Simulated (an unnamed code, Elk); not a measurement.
## Band table of AlN

```xyz
2
Lattice="0.0000 1.9780 2.0373 1.9780 0.0000 2.0373 1.9780 1.9780 0.0000" Properties=species:S:1:pos:R:3 pbc="T T T"
Al    0.0000    0.0000    0.0000
N     1.9780    1.9780    2.0373
```

Atom numbers follow the list: Al1, N2.

The geometry is COD entry 1523095, unchecked; take it as a test cell. The listed cell was then made from it by scaling, straining or moving an atom.

Theory: Elk 11.2.3 with local patches, DFT, PBE, all-electron APW+lo, Dirac cores, scalar-relativistic bands.

Numerical set-up: a Γ-centred 10×10×10 k mesh, Fermi–Dirac smearing of 0.0272 eV, R·Kmax = 8 on the mean sphere radius, lmax = 10, no spin polarisation; local orbitals for empty d or f shells were added to the species files; the unnamed code's LAPW agrees with Elk's plain run of this crystal within 0.15 eV in the gap (where the two part, Elk's levels and gaps are left out).

Path points, in fractions of the reciprocal vectors: Γ (0.000, 0.000, 0.000), X (0.000, 0.500, 0.500), P (0.250, 0.750, 0.500), N (0.000, 0.500, 0.000), M (0.500, 0.500, 0.000), S (0.368, 0.632, 0.000), S0 (-0.368, 0.368, 0.000). Levels in eV from the valence-band top; bands 4 to 9, counted from the lowest band of the run. The gap is 4.77 eV, indirect from Γ to X (0, 0.5, 0.5).

```
# k(1/Å) point b4 b5 b6 b7 b8 b9
0.000 Γ -18.01 -0.20 -0.20 0.00 6.07 11.97
0.265 - -17.81 -0.86 -0.50 -0.27 6.68 11.09
0.529 - -17.22 -2.33 -1.21 -0.93 7.88 9.07
0.794 - -16.30 -4.03 -2.01 -1.69 7.34 8.02
1.059 - -15.15 -5.69 -2.69 -2.34 6.07 6.51
1.324 - -14.03 -7.08 -3.13 -2.76 5.23 5.30
1.588 X -13.50 -7.70 -3.28 -2.90 4.77 5.05
1.845 - -13.46 -7.51 -3.82 -3.19 5.46 5.94
2.102 - -13.39 -6.96 -4.94 -3.71 7.07 8.08
2.359 P -13.35 -6.07 -6.07 -3.93 8.26 10.62
2.640 - -13.59 -6.77 -5.47 -3.18 8.24 9.66
2.921 - -14.06 -7.76 -3.95 -2.14 8.32 8.78
3.202 - -14.46 -8.43 -2.15 -1.53 6.99 10.29
3.482 N -14.60 -8.67 -1.35 -1.22 6.23 10.97
3.755 - -15.16 -7.77 -1.24 -1.13 6.39 11.19
4.027 - -16.23 -5.74 -0.96 -0.90 6.82 11.82
4.300 - -17.18 -3.34 -0.59 -0.57 7.21 10.91
4.572 - -17.80 -1.16 -0.31 -0.20 6.67 11.32
4.845 Γ -18.01 -0.20 -0.20 0.00 6.07 11.97
5.102 - -17.83 -0.70 -0.45 -0.45 6.72 10.88
5.359 - -17.27 -2.24 -1.05 -1.05 8.00 9.06
5.616 - -16.40 -4.02 -1.75 -1.75 7.47 8.11
5.873 - -15.32 -5.76 -2.34 -2.34 6.29 6.62
6.130 - -14.26 -7.21 -2.74 -2.74 5.48 5.57
6.387 M -13.76 -7.84 -2.87 -2.87 5.07 5.33
6.585 - -13.73 -7.73 -3.47 -2.81 5.29 6.07
6.782 - -13.66 -7.39 -4.73 -2.62 5.70 7.93
6.980 S -13.66 -6.83 -5.93 -2.33 6.34 9.92
7.292 - -14.00 -7.53 -4.77 -1.91 7.35 10.20
7.604 - -14.43 -8.37 -2.55 -1.44 7.33 9.78
7.916 - -14.60 -8.67 -1.35 -1.22 6.23 10.97
8.227 - -14.43 -8.37 -2.55 -1.44 7.33 9.78
8.539 - -14.00 -7.53 -4.77 -1.91 7.35 10.20
8.851 S0 -13.66 -6.83 -5.93 -2.33 6.34 9.92
9.126 - -14.06 -6.76 -5.72 -1.79 7.57 11.18
9.402 - -15.03 -6.31 -4.29 -1.21 8.88 10.47
9.677 - -16.18 -4.93 -2.71 -0.72 8.80 9.86
9.952 - -17.16 -3.05 -1.27 -0.40 7.78 10.06
10.228 - -17.80 -1.15 -0.32 -0.24 6.68 11.24
10.503 Γ -18.01 -0.20 -0.20 0.00 6.07 11.97
```

Wall-clock times with 2 atoms in the input: unnamed code, 7.7 s, on one thread of Arm Neoverse N1 or Arm Neoverse V2 (where recorded). Some hosts were shared, and the unnamed code was a development build.
